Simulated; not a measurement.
Crystal: HfCo.

```
CELL_PARAMETERS angstrom
3.16400 0.00000 0.00000
0.00000 3.16400 0.00000
0.00000 0.00000 3.16400
ATOMIC_POSITIONS crystal
Hf 0.50000 0.50000 0.50000
Co 0.00000 0.00000 0.00000
```

| Item | Value |
| --- | --- |
| Program | unnamed code |
| Task | single point |
| Functional | PBE |
| Potentials or basis | all-electron LAPW, scalar-relativistic |
| Cutoff | 272 eV (chosen from the basis error) |
| Basis error allowed | 0.001 eV/atom |
| k mesh | 8 × 8 × 8 |
| Occupations | fermi-dirac, width 0.05 eV |
| Spin | collinear spin, ferromagnetic start |
| Starting moments | [0.0, 2.0] μB |

On this cell: pressure 1.0 GPa; largest force zero by symmetry; net moment 0.93 μB per cell; site moments Hf -0.09; Co +1.09 μB; band gap on the k mesh none (metal or under the smearing width).

The same run follows on a disturbed copy (atoms moved at random, drawn with an rms of 0.05 Å):

```
Hf Co
1.0
     3.16400    0.00000    0.00000
     0.00000    3.16400    0.00000
     0.00000    0.00000    3.16400
Hf Co
1 1
Direct
  0.50219 0.49562 0.50470
  0.99985 0.00587 0.00876
```

Task: What does the disturbed cell give?

Result: The energy (extrapolated to zero smearing) moves by +1.6 meV/atom; pressure 1.1 GPa; largest force 0.174 eV/Å; net moment 0.93 μB per cell; site moments Hf -0.08; Co +1.09 μB; band gap on the k mesh none (metal or under the smearing width).

Forces on the atoms (eV/Å):
```
Hf  -0.036  0.158  0.063
Co   0.036 -0.158 -0.063
```

Timing: of two timed runs behind this (PBE single point; inputs of 2 atoms), the shorter needed 58 s of wall time and the longer 7 min, on 2 threads of Intel Xeon at 2.5 GHz (Skylake/Cascade Lake). Launch command: `dft run input.yaml --threads 2 --pin off --max-ram 6144MiB --backend cpu --events-out ev --progress --plain --runs-dir out`. The hosts were shared, so the times are rough. The program was a development build.
